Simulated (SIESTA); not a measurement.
YAu:

```
CELL_PARAMETERS angstrom
3.55900 0.00000 0.00000
0.00000 3.55900 0.00000
0.00000 0.00000 3.55900
ATOMIC_POSITIONS crystal
Au 0.00000 0.00000 0.00000
Y 0.50000 0.50000 0.50000
```

* Program: SIESTA 5.4.2
* Task: relaxation of cell and atoms
* Functional: PBEsol
* Potentials or basis: PseudoDojo 0.4 standard (PBEsol files)
* Basis: DZP (energy shift 0.01 Ry)
* Grid cutoff: 800 Ry
* Energy shift: 0.01 Ry
* k mesh: 8 × 8 × 8
* Occupations: fermi-dirac, width 0.05 eV
* Spin: no spin polarisation

At the start: pressure -5.1 GPa; volume 22.54 Å³/atom.

Q: Where does the relaxation end?

A: Over 6 steps the energy falls by 18.5 meV/atom and the volume is 21.46 Å³/atom (-4.8 %); space group Pm-3m (No. 221, to 0.05 Å).

The path:
```
step  energy change (eV)  largest force (eV/Å)  pressure (GPa)  volume (Å³)
   1              0.0000                0.0000           -5.09        45.08
   2             -0.0050                0.0000           -4.76        44.92
   3             -0.0368                0.0000            0.43        42.75
   4             -0.0368                0.0000           -0.16        42.97
   5             -0.0369                0.0000            0.06        42.89
   6             -0.0369                0.0000           -0.02        42.92
```

Final structure:
```xyz
2
Lattice="3.5011 0.0000 0.0000 0.0000 3.5011 0.0000 0.0000 0.0000 3.5011" Properties=species:S:1:pos:R:3 pbc="T T T"
Au    0.0000    0.0000    0.0000
Y     1.7506    1.7506    1.7506
```

Caveat: semicore shells carry a single zeta, which can move pressures by several GPa and volumes by a few percent; the basis of atomic orbitals isn't converged, which shifts pressures, moduli and gaps.

Run time: a run of the PBEsol cell relaxation behind this (2 atoms in its input) took 47 s (wall time) on 4 MPI ranks of Arm Neoverse V1. The command was `mpirun -n 4 siesta YAu.fdf > YAu.out 2>&1`. The host was shared, so the time is rough.
